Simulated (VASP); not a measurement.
A run of VASP 6.6.1:

INCAR

```
SYSTEM = GaAs
ALGO     = Normal         ! electronic algorithm
EDIFF    = 1E-7           ! SCF threshold, eV
ENCUT    = 520            ! plane-wave cutoff, eV
GGA      = PE             ! functional
ISIF     = 2              ! what is computed and relaxed
ISMEAR   = 0              ! smearing method
LASPH    = .TRUE.         ! aspherical terms in the spheres
LCHARG   = .FALSE.        ! write CHGCAR
LREAL    = .FALSE.        ! projectors in reciprocal space
LWAVE    = .FALSE.        ! write WAVECAR
NELM     = 60             ! most SCF steps
PREC     = Accurate       ! precision mode
SIGMA    = 0.028000000000000004 ! smearing width, eV
```

The input KPOINTS:

```
k-points
0
G
  8 8 4
  0 0 0
```

Contents of POSCAR:

```
GaAs
1.0
    3.9935904432      0.0000000000      0.0000000000
   -1.9967952216      3.4585507761      0.0000000000
    0.0000000000      0.0000000000      6.5861091900
As Ga
2 2
Direct
    0.6666666667      0.3333333333      0.8740159000
    0.3333333333      0.6666666667      0.3740159000
    0.6666666667      0.3333333333      0.4999841000
    0.3333333333      0.6666666667      0.9999841000
```

Potentials or basis: VASP PAW PBE potentials, release 64 (As, Ga_d).

The run is started by

```console
$ cat potpaw_PBE.64/As/POTCAR potpaw_PBE.64/Ga_d/POTCAR > POTCAR
$ mpirun -np 1 vasp_std > vasp.out
```

Hardware: 1 thread of Intel(R) Xeon(R) Platinum 8488C (Sapphire Rapids), on a shared host.

Q: Estimate the wall time of this run.

A: Wall time 71 s on 1 thread of Intel(R) Xeon(R) Platinum 8488C (Sapphire Rapids), with other jobs on the host, peak memory 0.21 GiB. Counts: scf iterations 15, k points 30.
